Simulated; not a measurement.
Crystal: Ti.

```
CELL_PARAMETERS angstrom
4.56737 0.00000 0.00000
-2.28369 3.95546 0.00000
0.00000 0.00000 2.82624
ATOMIC_POSITIONS crystal
Ti 0.66667 0.33333 0.50000
Ti 0.33333 0.66667 0.50000
Ti 0.00000 0.00000 0.00000
```

This isn't the form of Ti at room conditions, which is hcp.

Base run:

* Program: an electronic-structure code
* Functional: LDA
* Potentials or basis: all-electron LAPW, scalar-relativistic
* Cutoff: 241 eV
* Density cutoff: 964 eV
* Basis error allowed: 0.002 eV/atom
* k mesh: 7 × 7 × 9
* Occupations: fermi-dirac, width 0.05 eV
* Spin: no spin polarisation

Its results: pressure -8.0 GPa.

Problem. The run is repeated on the same cell with these changes: functional from LDA to r2SCAN. What comes out?

Solution. Pressure -0.1 GPa.

Not every run made on this cell is shown here.

Wall times with 3 atoms in the input: LDA band structure, 9.6 s; r2SCAN band structure, 12 s. They ran on 2 threads of Arm Neoverse V2. Each time covers all that its run computed. The hosts were shared, so the times are rough. The program was a development build.
